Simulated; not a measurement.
**TiZn3: the effect of target pressure**

Crystal: TiZn3.

```
Zn Ti
1.0
     3.88083    0.00000    0.00000
     0.00000    3.88083    0.00000
     0.00000    0.00000    3.88083
Zn Ti
3 1
Direct
  0.50000 0.00000 0.50000
  0.50000 0.50000 0.00000
  0.00000 0.50000 0.50000
  0.00000 0.00000 0.00000
```

The cell comes from a database or a generator and needn't be the stable form of this composition.

Alike in all runs:

```yaml
Program: an electronic-structure code
Task: relaxation of cell and atoms
Functional: r2SCAN
Potentials_or_basis: built-in PAW
Cutoff: "500 eV (not typed: the program's choice for these potentials)"
k_mesh: 7 × 7 × 7
Occupations: fermi-dirac, width 0.05 eV
Spin: no spin polarisation
```

Each run relaxes the cell or the atoms first.

| target pressure | relaxed volume (Å³/atom) |
| --- | --- |
| 0 GPa | 14.58 |
| 2 GPa | ? |
| 5 GPa | 14.01 |
| 10 GPa | 13.54 |
| 20 GPa | 12.79 |
| 30 GPa | 12.21 |

Problem. What does the run with target pressure 2 GPa give?

Solution. Relaxed volume 14.34 Å³/atom.

Worked out: In Murnaghan's law V^(-B') rises as a straight line in P. The other rows fit best with B' = 4.0, V0 = 14.58 Å³/atom and B0 = 116 GPa, which gives 14.34 Å³/atom at 2 GPa, against the run's 14.34.

Caveats: the plane-wave basis is chosen anew once the cell has moved, so the energies of steps on either side of that aren't comparable; the PAW data sets come from PBE, with cores solved anew for the run's functional, which leaves a small shift of forces and pressure; the volume moved by over 15 % (some runs).

Timing: 6 timed runs behind this (r2SCAN cell relaxation; inputs of 4 atoms) needed 9.5 to 21 s of wall time each (median 14 s), on 2 threads of Arm Neoverse V2. Launch command: `dft run input.yaml --threads 2 --pin off --max-ram 5632MiB --backend cpu --events-out ev --progress --plain --runs-dir out`. The hosts were shared with other jobs. The program was a development build.
